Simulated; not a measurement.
## Na2Te: levels along high-symmetry lines

```xyz
3
Lattice="0.0000 3.6570 3.6570 3.6570 0.0000 3.6570 3.6570 3.6570 0.0000" Properties=species:S:1:pos:R:3 pbc="T T T"
Na    1.8285    1.8285    1.8285
Na    5.4855    5.4855    5.4855
Te    0.0000    0.0000    0.0000
```

Atom numbers follow the list: Na1, Na2, Te3.

The cell is COD entry 1010877, as deposited and not checked against the literature; nothing was relaxed. It differs from other determinations.

Theory: DFT, PBE, all-electron LAPW, Dirac equation with spin-orbit coupling.

Settings: a Γ-centred 8×8×8 k mesh, Fermi–Dirac smearing of 0.03 eV, basis error target 0.5 meV/atom, no spin polarisation.

Points in fractions of the reciprocal vectors of this cell: Γ (0, 0, 0), X (0.5, 0, 0.5), U (0.625, 0.25, 0.625), K (0.375, 0.375, 0.75), L (0.5, 0.5, 0.5), W (0.5, 0.25, 0.75). The path joins them by straight lines in the order Γ–X–U–K–Γ–L–W–X; legs that retrace an earlier one aren't tabulated. Energies are in eV from the top of the valence band.

Q: Metal or insulator at this level of theory?

A: An insulator or semiconductor: gap 1.81 eV, direct at Γ.

Q: Tabulate bands 39 to 45, counted from the lowest band of the run, along the path.

A: 
| k (1/Å) | point | band 39 | band 40 | band 41 | band 42 | band 43 | band 44 | band 45 |
| --- | --- | --- | --- | --- | --- | --- | --- | --- |
| 0.00 | Γ | 0.00 | 0.00 | 0.00 | 0.00 | 1.81 | 1.81 | 5.48 |
| 0.17 |  | -0.24 | -0.24 | -0.07 | -0.07 | 2.26 | 2.26 | 5.23 |
| 0.34 |  | -0.56 | -0.56 | -0.25 | -0.25 | 3.05 | 3.05 | 4.73 |
| 0.52 |  | -0.79 | -0.79 | -0.44 | -0.44 | 3.30 | 3.30 | 4.27 |
| 0.69 |  | -0.93 | -0.93 | -0.58 | -0.58 | 2.98 | 2.98 | 3.97 |
| 0.86 | X | -0.98 | -0.98 | -0.63 | -0.63 | 2.82 | 2.82 | 3.87 |
| 0.92 |  | -0.99 | -0.99 | -0.64 | -0.64 | 2.85 | 2.85 | 3.91 |
| 0.98 |  | -1.03 | -1.03 | -0.67 | -0.67 | 2.95 | 2.95 | 4.02 |
| 1.04 |  | -1.10 | -1.10 | -0.68 | -0.68 | 3.08 | 3.08 | 4.22 |
| 1.10 |  | -1.19 | -1.19 | -0.67 | -0.67 | 3.23 | 3.23 | 4.46 |
| 1.16 | U | -1.28 | -1.28 | -0.64 | -0.64 | 3.39 | 3.39 | 4.72 |
| 1.27 |  | -1.29 | -1.29 | -0.67 | -0.67 | 3.59 | 3.59 | 4.84 |
| 1.37 |  | -1.27 | -1.27 | -0.73 | -0.73 | 3.89 | 3.89 | 4.82 |
| 1.48 |  | -1.27 | -1.27 | -0.73 | -0.73 | 3.89 | 3.89 | 4.82 |
| 1.58 |  | -1.29 | -1.29 | -0.67 | -0.67 | 3.59 | 3.59 | 4.84 |
| 1.69 | K | -1.28 | -1.28 | -0.64 | -0.64 | 3.39 | 3.39 | 4.72 |
| 1.87 |  | -1.26 | -1.26 | -0.49 | -0.49 | 3.93 | 3.93 | 4.78 |
| 2.05 |  | -0.93 | -0.93 | -0.32 | -0.32 | 3.92 | 3.92 | 4.75 |
| 2.24 |  | -0.60 | -0.60 | -0.16 | -0.16 | 3.12 | 3.12 | 5.12 |
| 2.42 |  | -0.27 | -0.27 | -0.04 | -0.04 | 2.29 | 2.29 | 5.30 |
| 2.60 | Γ | 0.00 | 0.00 | 0.00 | 0.00 | 1.81 | 1.81 | 5.48 |
| 2.75 |  | -0.21 | -0.21 | -0.02 | -0.02 | 2.14 | 2.14 | 5.37 |
| 2.90 |  | -0.44 | -0.44 | -0.08 | -0.08 | 2.73 | 2.73 | 5.26 |
| 3.05 |  | -0.56 | -0.56 | -0.14 | -0.14 | 3.11 | 3.11 | 5.41 |
| 3.20 |  | -0.62 | -0.62 | -0.19 | -0.19 | 3.21 | 3.21 | 5.30 |
| 3.34 | L | -0.64 | -0.64 | -0.20 | -0.20 | 3.22 | 3.22 | 5.22 |
| 3.47 |  | -0.72 | -0.72 | -0.28 | -0.28 | 3.41 | 3.41 | 4.89 |
| 3.59 |  | -0.92 | -0.92 | -0.44 | -0.44 | 3.87 | 3.87 | 4.44 |
| 3.71 |  | -1.15 | -1.15 | -0.61 | -0.61 | 4.11 | 4.11 | 4.40 |
| 3.83 |  | -1.27 | -1.27 | -0.78 | -0.78 | 3.93 | 3.93 | 4.91 |
| 3.95 | W | -1.27 | -1.27 | -0.87 | -0.87 | 3.88 | 3.88 | 5.37 |
| 4.04 |  | -1.23 | -1.23 | -0.85 | -0.85 | 3.71 | 3.71 | 4.93 |
| 4.12 |  | -1.14 | -1.14 | -0.80 | -0.80 | 3.39 | 3.39 | 4.50 |
| 4.21 |  | -1.06 | -1.06 | -0.72 | -0.72 | 3.09 | 3.09 | 4.16 |
| 4.30 |  | -1.00 | -1.00 | -0.65 | -0.65 | 2.89 | 2.89 | 3.94 |
| 4.38 | X | -0.98 | -0.98 | -0.63 | -0.63 | 2.82 | 2.82 | 3.87 |

Kohn–Sham gaps of semilocal functionals usually fall short of measured ones.

Cost: the run behind this (3 atoms in its input) needed 99 s of wall time on one thread of Intel Xeon at 2.7 GHz, with a peak memory of 0.58 GiB. Command: `dft run input.yaml --threads 1 --pin off --max-ram 4096MiB --backend cpu --events-out ev --progress --plain --runs-dir out`. The host was shared, and the program was a development build.
